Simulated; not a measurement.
Relaxing Ta6WC8

Theory: DFT PBEsol, scalar-relativistic, plane waves, PAW. (420 eV cutoff, 5×5×5 k-mesh, Gaussian smearing of 0.10 eV, no spin polarisation)

What was changed: W on a Ta site beside a Ta vacancy, charge +0, atoms relaxed.

Spin-orbit coupling is left out, which matters for the bands and energies of heavy elements.

In a supercell of 15 atoms the defect feels its periodic images, and the cell reads as a metal on the mesh, so a level in the gap can't be told from a carrier in the bands.

Spin polarisation was left out.

Command:

```bash
dft run input.yaml --threads 4 --pin off --max-ram 10240MiB --backend cpu --events-out ev --progress --plain --runs-dir out
```

Input:

```yaml
crystal:
  lattice:
    - [-4.4398331133, -4.4398331133, 0.0]
    - [0.0, -4.4398331133, 4.4398331133]
    - [-4.4398331133, 0.0, 4.4398331133]
  atoms:
    - { symbol: W, position: [0.5, 0.5, 0.0] }
    - { symbol: Ta, position: [0.5, 0.0, 0.0] }
    - { symbol: Ta, position: [0.0, 0.0, 0.0] }
    - { symbol: Ta, position: [0.5, 0.5, 0.5] }
    - { symbol: Ta, position: [0.0, 0.5, 0.5] }
    - { symbol: Ta, position: [0.5, 0.0, 0.5] }
    - { symbol: Ta, position: [0.0, 0.0, 0.5] }
    - { symbol: C, position: [0.75, 0.25, 0.25] }
    - { symbol: C, position: [0.25, 0.25, 0.25] }
    - { symbol: C, position: [0.75, 0.75, 0.25] }
    - { symbol: C, position: [0.25, 0.75, 0.25] }
    - { symbol: C, position: [0.75, 0.25, 0.75] }
    - { symbol: C, position: [0.25, 0.25, 0.75] }
    - { symbol: C, position: [0.75, 0.75, 0.75] }
    - { symbol: C, position: [0.25, 0.75, 0.75] }
basis:
  ecutwfc: 420
  xc_grid: 2
kpoints:
  mp_grid: { grid: [5, 5, 5], shift: [0.0, 0.0, 0.0] }
hamiltonian:
  xc: pbesol
scf:
  occupations: { method: gaussian, width: 0.1 }
output:
  forces: true
  stress: false
  eigenvalues: true
  write_density: true
  write_potential: true
  elf: true
  volumetric_format: npy
relax:
  adjacent_minimum: "off"
  f_tol: 0.02
  max_steps: 60
```

F is the free energy.

Steps:

```tsv
step	F − F(1) (eV)	largest force component (eV/Å)
1	0.0000	0.514
2	-0.0509	0.189
3	-0.0571	0.009
4	-0.0571	0.009
```

Relaxed structure:

```xyz
15
Lattice="-4.4398 -4.4398 0.0000 0.0000 -4.4398 4.4398 -4.4398 0.0000 4.4398" Properties=species:S:1:pos:R:3 pbc="T T T"
W    -2.2199   -4.4398    2.2199
Ta   -2.2199   -2.2199    0.0000
Ta    0.0000    0.0000    0.0000
Ta   -4.4398   -4.4398    4.4398
Ta   -2.2199   -2.2199    4.4398
Ta   -4.4398   -2.2199    2.2199
Ta   -2.2199    0.0000    2.2199
C    -4.4197   -4.4159    2.2199
C    -2.2438   -2.2400    2.2199
C    -4.4398   -6.6597    4.4732
C    -2.2199   -4.4398    4.4280
C    -6.6597   -4.4398    4.4517
C    -4.4398   -2.2199    4.4065
C    -6.6359   -6.6396    6.6597
C    -4.4600   -4.4637    6.6597
```

It takes space group Immm (No. 71, orthorhombic). Conventional cell: a = 6.279 Å, b = 6.279 Å, c = 8.880 Å, α = 90.00°, β = 90.00°, γ = 90.00°. W (site symmetry mmm) is surrounded by 6 C at 2.20 to 2.21 Å. Ta (site symmetry -1) has 6 C at 2.22 Å as nearest neighbours. Ta (site symmetry mmm) has 6 C at 2.19 to 2.20 Å as nearest neighbours. Around Ta (site symmetry mmm) lie 6 C at 2.23 to 2.24 Å. C (site symmetry m) is surrounded by 4 Ta at 2.20 to 2.24 Å and 1 W at 2.20 Å. C (site symmetry mm2) has 5 Ta at 2.19 to 2.22 Å as nearest neighbours. C (site symmetry mm2) has 1 W at 2.21 Å and 5 Ta at 2.22 to 2.23 Å as nearest neighbours.

The run converged. The run took 31 s on 4 threads of Arm Neoverse V1, with other jobs on the host, peak memory 0.84 GiB.